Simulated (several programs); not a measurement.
## NiSi3P4 (I-42m) from semi-empirical methods to plane-wave DFT

An 8-atom cell of NiSi3P4 (I-42m) from a materials database, relaxed with r2SCAN in the unnamed code, was computed with several methods. The symmetry is I-42m (No. 121, tetragonal); conventional cell a = 5.170 Å, c = 10.368 Å, 17.32 Å³ an atom. Si is surrounded by 4 P at 2.28 Å; Si is surrounded by 4 P at 2.26 Å; Ni is surrounded by 4 P at 2.15 Å; P is surrounded by 1 Ni at 2.15 Å and 3 Si at 2.26–2.28 Å. The values are computed, spin-unpolarised, and not measurements.

```cif
data_structure
_symmetry_space_group_name_H-M 'I-42m'
_symmetry_Int_Tables_number 121
_cell_length_a 5.1696
_cell_length_b 5.1696
_cell_length_c 10.3681
_cell_angle_alpha 90.000
_cell_angle_beta 90.000
_cell_angle_gamma 90.000
_cell_volume 277.08
loop_
_atom_site_label
_atom_site_type_symbol
_atom_site_symmetry_multiplicity
_atom_site_Wyckoff_symbol
_atom_site_fract_x
_atom_site_fract_y
_atom_site_fract_z
_atom_site_occupancy
Si1 Si 4 d 0.50000 0.00000 0.25000 1
Si2 Si 2 b 0.50000 0.50000 0.00000 1
Ni1 Ni 2 a 0.00000 0.00000 0.00000 1
P1 P 8 i 0.25880 0.25880 0.38144 1
```

Gaps and times are for a single point on this cell; volume and bulk modulus come from each method's own relaxation or energy curve at fixed shape, which is too stiff where a cell has free coordinates or axes. Times are rough, from shared hosts (AMD EPYC 9R45 96-Core Processor; Intel Xeon Processor @ 2.50GHz). A double dagger marks a value from a curve with shape and coordinates held. PM7 (MOPAC), GFN1-xTB (tblite), GFN2-xTB (tblite) treat a cluster of cells at its zone centre, which samples few k points: where these miss a band edge, the gap comes out too large for that reason alone. Gaps from k meshes are read at a limited set of points (mesh, symmetry points, PBE's band edges), so each method's own least gap may be somewhat smaller. xTB and the PM methods were fitted mostly to molecules, and can miss a solid's gap by electronvolts. Minimal bases can be far off for gaps. Times of the plane-wave ladder aren't listed, since it ran on unlike processors and cards. The open d shell was run without spin, which may not be the ground state of these methods, hybrids least of all. GLLB-SC's gap includes the derivative discontinuity. d marks a direct gap, i an indirect one (no mark: not told apart), a dash a value that wasn't computed or didn't pass its checks.

```tsv
method	kind	gap (eV)	own volume (Å³/atom)	bulk modulus (GPa)	atoms computed	processor time
PBEsol	semilocal	–	17.24	–	8	–
light PBE (260 eV and a coarse mesh)	light plane-wave	0.33 i	–	–	8	1.7 s
GFN1-xTB (tblite)	tight binding	0.53	18.18‡	109‡	cluster	–
GFN2-xTB (tblite)	tight binding	1.35	18.24‡	98‡	cluster	–
PBE	semilocal	0.31 i	17.70	104‡	8	–
r2SCAN	semilocal	0.44 i	17.32	116‡	8	–
PBE/SZV (CP2K)	small basis	overlap 0.10	–	–	8	–
GLLB-SC (GPAW)	model potential	0.83	–	–	8	–
PBE/DZVP (CP2K)	small basis	0.30 i	17.70‡	103‡	8	–
LDA	semilocal	0.27 i	16.92	–	8	–
PM7 (MOPAC)	semi-empirical	3.65	–	–	cluster	–
r2SCAN0	hybrid	1.64 i	–	–	8	–
DDH-PBE0	hybrid	0.57 i	–	–	8	–
```

Volumes against r2SCAN's: PBEsol -0.5 %, PBE +2.2 %, LDA -2.3 %.
